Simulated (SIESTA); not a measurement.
## SnS2 (Berndtite-2T) under changes of volume

One of the cells (22.432 Å³/atom); the others are scaled copies at fixed shape and fractional positions:

```
CELL_PARAMETERS angstrom
3.63900 0.00000 0.00000
-1.81950 3.15147 0.00000
0.00000 0.00000 5.86800
ATOMIC_POSITIONS crystal
Sn 0.00000 0.00000 0.00000
S 0.66667 0.33333 0.75000
S 0.33333 0.66667 0.25000
```

* Program: SIESTA 5.4.2
* Functional: SOGGA
* Potentials or basis: PseudoDojo 0.4 standard (PBEsol files)
* Basis: DZP (energy shift 0.002 Ry)
* Grid cutoff: 500 Ry
* Energy shift: 0.002 Ry
* k mesh: 8 × 8 × 5
* Occupations: fermi-dirac, width 0.05 eV
* Spin: no spin polarisation

| volume (Å³/atom) | energy over the lowest point (meV/atom) | pressure (GPa) | gap on the mesh (eV) | largest force (eV/Å) |
| --- | --- | --- | --- | --- |
| 21.086 | 47.44 | 8.6 | 1.46 | 1.291 |
| 21.535 | 26.85 | 6.2 | 1.42 | 1.024 |
| 21.983 | ? | ? | ? | ? |
| 22.432 | 3.75 | 2.2 | 1.34 | 0.556 |
| 22.880 | 0.00 | 0.5 | 1.30 | 0.345 |
| 23.329 | 0.72 | -1.0 | 1.26 | 0.151 |
| 23.778 | 5.45 | -2.3 | 1.22 | 0.027 |

Problem. What does the run at 21.983 Å³/atom give?

Solution. Energy over the lowest point 12.54 meV/atom; pressure 4.1 GPa; gap on the mesh 1.38 eV; largest force 0.782 eV/Å.

Worked out: A Birch-Murnaghan fit of order 3 (a polynomial in V^(-2/3)) to the other rows has its minimum at 23.03 Å³/atom with B0 = V·E''(V) = 79 GPa and B' = 4.6 at fixed shape and positions, which overstates the stiffness. It gives 12.52 meV/atom at 21.983 Å³/atom, against the run's 12.54, and -dE/dV = 4.1 GPa, against 4.1. A straight line through the other rows of the gap, of slope -2 eV per unit of ln V, gives 1.38 eV, against the run's 1.38.

Energies are extrapolated to zero smearing.

Caveats: semicore shells carry a single zeta, which can move pressures by several GPa and volumes by a few percent; the potentials were made for another functional, which shifts forces and pressure; spin-orbit coupling is left out, which moves the levels of the heavy elements; an odd mesh through Γ misses points on the zone boundary, where band edges often lie; the basis of atomic orbitals isn't converged, which shifts pressures, moduli and gaps.

Time and hardware: 7 timed runs behind this (SOGGA single point; inputs of 3 atoms) took 35 to 41 s of wall time each (median 37 s), on one thread of Arm Neoverse V1. Launch command of the longest: `siesta < SnS2.fdf > SnS2.out 2>&1`. The hosts were shared with other jobs, which can slow a run.
